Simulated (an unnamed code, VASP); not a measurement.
**Two plane-wave programs on GaN**

INCAR

```
PREC = Accurate
ENCUT = 520
EDIFF = 1E-6
ISMEAR = 0
SIGMA = 0.05
LREAL = F
LASPH = T
NELM = 100
ALGO = Normal
ISIF = 2
LWAVE = F
LCHARG = T
GGA = PS
LELF = T
LVHAR = T
NBANDS = 16
```

The input KPOINTS:

```
regular mesh
0
Gamma
  14 14 14
```

Contents of POSCAR:

```
GaN
1.0
    0.0000000000      2.1601958972      2.0320817972
    2.0320817972      0.0000000000      2.0320817972
    2.0320817972      2.1601958972      0.0000000000
Ga N
1 1
Direct
    0.0000000000      0.0000000000      0.0000000000
    0.5000000000      0.5000000000      0.5000000000
```

Input for the unnamed code:

```yaml
crystal:
  lattice:
    - [0.0, 2.1601958972, 2.0320817972]
    - [2.0320817972, 0.0, 2.0320817972]
    - [2.0320817972, 2.1601958972, 0.0]
  atoms:
    - { symbol: Ga, position: [0.0, 0.0, 0.0] }
    - { symbol: "N", position: [0.5, 0.5, 0.5] }
basis:
  ecutwfc: 420
kpoints:
  mp_grid: { grid: [14, 14, 14] }
hamiltonian:
  xc: pbesol
scf:
  occupations: { method: gaussian, width: 0.05 }
output:
  forces: true
  stress: true
  eigenvalues: true
```

Alike in both runs: task single point; functional PBEsol; k mesh 14 × 14 × 14; occupations gaussian, width 0.05 eV; no spin polarisation.

```csv
,VASP,unnamed code
version,VASP 6.6.1,unnamed code
potentials or method,"VASP PAW PBE potentials, release 64 (Ga_d, N)","scalar-relativistic, plane waves, PAW"
plane-wave cutoff (eV),520,420
valence electrons in the cell,18,18
```

```tsv
	VASP	unnamed code	unnamed code less VASP
gap on the k mesh at the Fermi level (eV)	0.60	0.61	+0.011
least direct gap on the mesh (eV)	3.19	3.17	-0.019
pressure (GPa)	15.6	15.1	-0.50
largest component of the traceless stress (GPa)	10.33	10.46	+0.130
```

Caveats: so large a pressure means that the cell lies far from this level's equilibrium, or that cutoff or potentials fall short (VASP); the potentials were made for another functional, which shifts forces and pressure (VASP). A k mesh can miss the band edges.

Run times:

|  | unnamed code | VASP |
| --- | --- | --- |
| wall time | 1.8 s | not given |
| run on | 1 thread | 1 core |
| processor | not recorded | Intel Xeon Platinum 8259CL (Skylake/Cascade Lake) |
| launch command | `dft run input.yaml --threads 1 --pin off --max-ram 1331MiB --backend cpu --events-out ev --progress --plain --runs-dir out` | `mpirun -np 1 vasp_std > vasp.out` |

Each run was timed once on a host shared with other jobs, which can slow it. A run may also have computed things that aren't shown. The unnamed code was a development build.
